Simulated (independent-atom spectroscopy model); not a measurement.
Calculated for a thin film: kinematic factor at the mean atomic weight, Rutherford cross section in the laboratory frame with L'Ecuyer screening, area = atoms × cross section. Energy loss, isotope splitting and nuclear resonances are left out, resolution is ideal, and atoms about as light as the ion give no peak. Conditions: 2 MeV ⁴He ions, scattering angle 120°.

Problem. Which composition gives this spectrum?

```csv
energy (keV),relative intensity
927,22.2
1555,35.8
1612,100.0
```

In this model the signal per atom, relative to the largest, is 0.0888 for the peak at 927, 0.715 for the peak at 1555, 1.00 for the peak at 1612.

A. TiFeO₃
B. TiFe₅O₈
C. TiFe₂O₅
D. Ti₅Fe₇O₁₈

Solution. C. Assignments: 927 O, 1555 Ti, 1612 Fe. Intensity over signal per atom gives O 22.2/0.0888 ≈ 250, Ti 35.8/0.715 ≈ 50, Fe 100.0/1.00 ≈ 100, in the ratio 5 : 1 : 2.
